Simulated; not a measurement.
The cell is a 5-atom cell of Na2HgO2 started from a crystallographic database; cell and atoms were relaxed with r2SCAN. Space group I4/mmm (No. 139), tetragonal; a = 3.388 Å, c = 13.297 Å in the conventional setting, 15.27 Å³ an atom. Na has 5 O at 2.32–2.43 Å; Hg has 2 O at 1.98 Å; O has 1 Hg at 1.98 Å and 5 Na at 2.32–2.43 Å.

The questions ask for values computed with a plane-wave code on this geometry. Spin-unpolarised throughout; all numbers are computed.

Given (10×10×10 mesh): LDA gives an indirect gap of 1.73 eV, from M to k = (0.200, -0.300, 0.300); the least direct gap is 1.80 eV at S.

**Question.** How does the gap change from LDA to DDH-PBE0 (6×6×6)?

**Answer.** DDH-PBE0 gives an indirect gap of 3.87 eV, from M to k = (0.200, -0.300, 0.300); the least direct gap is 3.96 eV at k = (0.200, -0.300, 0.300). The share of exact exchange is 0.274. The gap differs by +2.14 eV from LDA's.

**Question.** What does PBE0 give for the gap (6×6×6 mesh)?

**Answer.** With PBE0 the valence top lies at M and the conduction bottom at k = (0.200, -0.300, 0.300), 3.68 eV higher; the smallest vertical gap, at k = (0.200, -0.300, 0.300), is 3.78 eV. The gap differs by +1.95 eV from LDA's.

**Question.** What does Hartree-Fock give for the gap (6×6×6 mesh)?

**Answer.** Hartree-Fock gives an indirect gap of 9.94 eV, from M to k = (0.200, -0.300, 0.300); the least direct gap is 10.05 eV at k = (0.200, -0.300, 0.300). The gap differs by +8.21 eV from LDA's.

**Question.** Order these levels by the gap that they give, smallest first.
A. PBE
B. DDH-PBE0
C. LDA
D. PBE0
E. HSE06
F. r2SCAN
G. Hartree-Fock

**Answer.** C (1.73 eV), A (1.83 eV), F (2.10 eV), E (2.96 eV), D (3.68 eV), B (3.87 eV), G (9.94 eV).

**Question.** How strongly does the crystal screen a field with clamped ions (r2SCAN)?

**Answer.** ε∞: 3.22 along x and y, 3.92 along z. Born charges, averaged over directions: Na +1.12, Hg +0.86, O -1.55 e. The program notes that the ground state's band table doesn't vouch for all the bands that the response reads.

Spin-orbit coupling is left out; in compounds of Pb, Bi, Tl or Hg it can lower a gap by up to about 1 eV, split its edges or invert the bands.

Where an edge lies off the special points, it is a point of the mesh or the k point where a search put PBE's edge or least direct gap, reused for the other functionals, whose own edges may lie a little apart.

Coordinates of k points refer to the reciprocal vectors of the primitive cell of the runs.
